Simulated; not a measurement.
LaS:

```
La S
1.0
     0.00000    2.92700    2.92700
     2.92700    0.00000    2.92700
     2.92700    2.92700    0.00000
La S
1 1
Direct
  0.00000 0.00000 0.00000
  0.50000 0.50000 0.50000
```

```yaml
Program: an electronic-structure code
Task: relaxation of cell and atoms
Functional: RPBE
Dispersion: D3(BJ)
Potentials_or_basis: built-in PAW
Cutoff: "420 eV (not typed: the program's choice for these potentials)"
k_mesh: 8 × 8 × 8
Occupations: fermi-dirac, width 0.05 eV
Spin: no spin polarisation
```

At the start: volume 25.08 Å³/atom.

Q: How do energy, volume and symmetry change on relaxing?

A: It ends after 6 steps and the volume is 20.32 Å³/atom (-19.0 %); space group Fm-3m (No. 225, to 0.05 Å).

The path:
```tsv
step	energy change (eV)	largest force (eV/Å)	volume (Å³)
1	0.0000	0.0000	50.15
2	-0.6394	0.0000	43.17
3	-0.6886	0.0000	39.48
4	-0.7048	0.0000	40.73
5	-0.7049	0.0000	40.65
6	-0.7042	0.0000	40.65
```

Final structure:
```xyz
2
Lattice="0.0000 2.7290 2.7290 2.7290 0.0000 2.7290 2.7290 2.7290 0.0000" Properties=species:S:1:pos:R:3 pbc="T T T"
La    0.0000    0.0000    0.0000
S     2.7290    2.7290    2.7290
```

Caveat: the volume moved by over 15 %; the plane-wave basis is chosen anew once the cell has moved, so the energies of steps on either side of that aren't comparable; the volume moved by -19 % from the deposited cell, more than functionals usually miss; the PAW data sets come from PBE, with cores solved anew for the run's functional, which leaves a small shift of forces and pressure.

Timing: the RPBE+D3(BJ) cell relaxation behind this (2 atoms in its input) took 6.3 s of wall time on 2 threads of Arm Neoverse N1, with a peak memory of 0.33 GiB. Command: `dft run input.yaml --threads 2 --pin off --max-ram 5632MiB --backend cpu --events-out ev --progress --plain --runs-dir out`. The host was shared, so the time is rough. The program was a development build.
